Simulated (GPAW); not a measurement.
PtS in GPAW: convergence with smearing width (eV)

Input of the first run (smearing width (eV) 0.5); the others differ in this setting and in those tied to it:

run.py

```python
from ase.dft.bandgap import bandgap
from ase.io import read, write
from ase.units import GPa
from gpaw import GPAW, PW

atoms = read('POSCAR')

calc = GPAW(mode=PW(600),
            xc='MGGA_X_R2SCAN+MGGA_C_R2SCAN',
            kpts={'size': (5, 5, 3), 'gamma': True},
            occupations={'name': 'methfessel-paxton', 'width': 0.5, 'order': 1},
            nbands=39,
            convergence={'density': 1e-05, 'energy': 1e-05},
            maxiter=100,
            txt='gpaw.txt')
atoms.calc = calc
energy = atoms.get_potential_energy()
forces = atoms.get_forces()
stress = atoms.get_stress()
calc.write('gs.gpw')
write('result.traj', atoms)
print(f'Energy: {energy:.6f} eV')
print('Forces (eV/A):')
print(forces.round(4))
print('Stress (GPa):', (stress / GPa).round(3))
print('Fermi level:', round(calc.get_fermi_level(), 4), 'eV')
print(f'Gap: {bandgap(calc)[0]:.4f} eV, direct: {bandgap(calc, direct=True)[0]:.4f} eV')
```

File POSCAR:

```
PtS
1.0
    3.4944617300      0.0000000000      0.0000000000
    0.0000000000      3.4944617300      0.0000000000
    0.0000000000      0.0000000000      6.1162938900
Pt S
2 2
Direct
    0.0000000000      0.5000000000      0.0000000000
    0.5000000000      0.0000000000      0.5000000000
    0.0000000000      0.0000000000      0.2500000000
    0.0000000000      0.0000000000      0.7500000000
```

Potentials or basis: GPAW PAW data sets (gpaw-data 1.2.1), pw.

Command:

```bash
$ OMP_NUM_THREADS=1 python run.py
```

The cell comes from a database or a generator and needn't be the stable form of this composition.

Hardware: 1 thread of Arm Neoverse V1, with other jobs on the host.

Problem. The values tried are 0.5, 0.3, 0.2, 0.15, 0.1, 0.05, 0.025, 0.01, loosest first. From which on does the gap on the mesh stay within 0.01 eV of the tightest run that finished?

Solution. From 0.3 on.

| smearing width (eV) | energy less the tightest run, at zero smearing (meV/atom) | pressure (GPa) | gap on the mesh (eV) | SCF cycles | CPU time (s) | peak memory (GiB) |
| --- | --- | --- | --- | --- | --- | --- |
| 0.5 | 2.23 | -0.30 | 1.180 | 12 | 86 | 0.32 |
| 0.3 | 0.34 | -0.29 | 1.170 | 12 | 82 | 0.32 |
| 0.2 | -0.06 | -0.27 | 1.169 | 12 | 80 | 0.32 |
| 0.15 | -0.05 | -0.26 | 1.168 | 12 | 80 | 0.32 |
| 0.1 | 0.04 | -0.25 | 1.166 | 12 | 80 | 0.32 |
| 0.05 | 0.00 | -0.25 | 1.166 | 12 | 81 | 0.32 |
| 0.025 | 0.00 | -0.25 | 1.166 | 12 | 79 | 0.32 |
| 0.01 | 0.00 | -0.25 | 1.166 | 12 | 79 | 0.32 |

Against the tightest run, the energy stays within 1 meV/atom from 0.3 on; the pressure stays within 0.1 GPa from 0.5 on. The tightest run that finished is the yardstick and may itself not be fully converged.

Caveat, for the tightest run too: the k mesh is coarse; this smearing can pin the Fermi level at a band edge; the PAW data sets were made with another functional, which shifts forces and pressure a little; spin-orbit coupling is left out, which moves the levels of the heavy elements; an odd mesh through Γ misses points on the zone boundary, where band edges often lie.
